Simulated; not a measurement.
A plane-wave DFT run (scalar-relativistic PAW potentials unless the input names others): input and command.

```yaml
crystal:
  lattice:
    - [1.64853186, -2.73168823, 0.0]
    - [1.64853186, 2.73168823, 0.0]
    - [0.0, 0.0, 6.31376862]
  atoms:
    - { symbol: H, position: [0.6044158986, 0.3955841014, 1.0153533511] }
    - { symbol: H, position: [0.4321915, 0.5678085, 0.00048505] }
    - { symbol: H, position: [0.4321915, 0.5678085, 0.49951495] }
    - { symbol: H, position: [0.5678085, 0.4321915, 0.50048505] }
basis:
  ecutwfc: 500
  ecutrho_ratio: 2
kpoints:
  mp_grid: { grid: [10, 10, 6] }
hamiltonian:
  xc: r2scan
scf:
  occupations: { method: gaussian, width: 0.05 }
  max_iter: 75
output:
  forces: true
  eigenvalues: true
  stress: true
```

```bash
dft run input.yaml --threads 1 --pin off --max-ram 1536MiB --backend cpu --events-out ev --progress --plain --runs-dir out
```

Abridged log:
```
Warning: basis.ecutrho_ratio = 2 (ecutrho = 1000 eV) is below the records' recommended 2000 eV
settings of this run that can trade accuracy for cost: basis.ecutrho_ratio < 4. Do not mix this run's numbers with those of runs without the same settings; the input reference describes each key
Pseudopotentials: kind: paw
Pseudopotential: H, paw, valence charge 1, recommended cutoff 500 eV (meta_gga)
Functional definition: r2SCAN
Crystal: 4 atoms, lattice volume = 56.865 Å³
Basis set: ecut = 500 eV, 1425 PW (Γ), exchange–correlation on 80×80×160 points (64 copies of the dense FFT grid, shifted against one another)
Bands: 6, of which v1, the nominal top of the filled ones, is band 2 counted from 1 (1 counted from 0)
Symmetry: 2 space group operations
Space group: Cm (ITA 8), of the structure as read, at distance tolerance 3.8e-5 Å
k-points: 172 of 600 (time reversal used)
Initial density: superposition of atomic densities (neutral atoms: chi_scale 0, normalization atom), corrected by the library's trained network
Initial wavefunctions: pseudopotential atomic-orbital guess
Functional: x = r2scan, c = r2scan; τ floored in thin density (d = 2e-4 eV/Å³)
SCF iter   1: F=—  HF=-63.324342 eV  |F-HF|=—  |Δ(HF+E_count)|=         —  Δρ=1.82e-3  dr2=1.09e-3  dr2_τ=1.71e-2  ethr=1.77e-3  ⟨swp⟩=3.6  Hψ=8338  notcnv=0
SCF iter   2: F=—  HF=-63.238345 eV  |F-HF|=—  |Δ(HF+E_count)|=   8.60e-2  Δρ=9.10e-4  dr2=2.57e-4  dr2_τ=4.97e-7  ethr=2.72e-5  ⟨swp⟩=2.9  Hψ=3680  notcnv=0
SCF iter   3: F=—  HF=-63.238312 eV  |F-HF|=—  |Δ(HF+E_count)|=   3.33e-5  Δρ=5.77e-5  dr2=1.53e-6  dr2_τ=3.26e-7  ethr=6.41e-6  ⟨swp⟩=2.0  Hψ=2064  notcnv=0
SCF iter   4: F=—  HF=-63.238314 eV  |F-HF|=—  |Δ(HF+E_count)|=   2.28e-6  Δρ=1.94e-5  dr2=1.65e-7  dr2_τ=4.46e-9  ethr=3.82e-8  ⟨swp⟩=2.0  Hψ=1384  notcnv=0
SCF iter   5: F=-63.238316 eV  HF=-63.238316 eV  |F-HF|=4.67e-9  |Δ(HF+E_count)|=   1.59e-6  Δρ=3.05e-6  dr2=3.57e-9  dr2_τ=2.25e-10  ethr=4.14e-9  ⟨swp⟩=2.0  Hψ=1376  notcnv=0
SCF iter   6: F=-63.238316 eV  HF=-63.238316 eV  |F-HF|=4.76e-9  |Δ(HF+E_count)|=  2.04e-10  Δρ=8.67e-7  dr2=3.41e-10  dr2_τ=4.96e-11  ethr=8.91e-11  ⟨swp⟩=1.4  Hψ=3070  notcnv=0
SCF 1 converged in 6 iterations: F = -63.238316 eV  dr2 = 3.41e-10
SCF converged after 6 iterations
Free energy (F): -63.238316 eV
Harris-Foulkes:  -63.238316 eV  (|F-HF|=4.76e-9)
Internal energy: -63.238316 eV  (E = F + TS)
E sigma→0 (E₀):  -63.238316 eV
Fermi energy:    -4.362245 eV
--- Forces (eV/Å), atoms counted from 1 ---
  atom   1  H      0.00000000     4.04879507    -0.40174088
  atom   2  H      0.00000000    -4.05242778     0.39472228
  atom   3  H      0.00000000     0.00881724     0.00182186
  atom   4  H      0.00000000    -0.00518594     0.00516558
--- Stress (GPa, compression-positive) ---
        0.246959       0.000000       0.000000
        0.000000     -10.531187       1.067584
        0.000000       1.067584       0.170742
  P = ⅓ Tr σ = -3.3712 GPa (-33.712 kbar)
settings of this run that can trade accuracy for cost: basis.ecutrho_ratio < 4. Do not mix this run's numbers with those of runs without the same settings; the input reference describes each key
```

One setting here is unusual or wrong in general: a density cutoff too low for products of the waves, which reach up to 4 times the waves' cutoff (basis.ecutrho_ratio: not typed → 2). For this cell it did little harm to the result: the run converged in 6 SCF iterations (reference: 6) with an energy at zero smearing 0.07 meV/atom below the reference's, pressure -3.37 GPa, largest force 4.072 eV/Å, gap on the mesh 7.01 eV. A reference run from the same start on usual settings converged with pressure -3.38 GPa, largest force 4.071 eV/Å, gap on the mesh 7.01 eV.

It took 4.2 s on 1 thread of Intel(R) Xeon(R) 6975P-C (Granite Rapids), on a shared host, peak memory 0.45 GiB.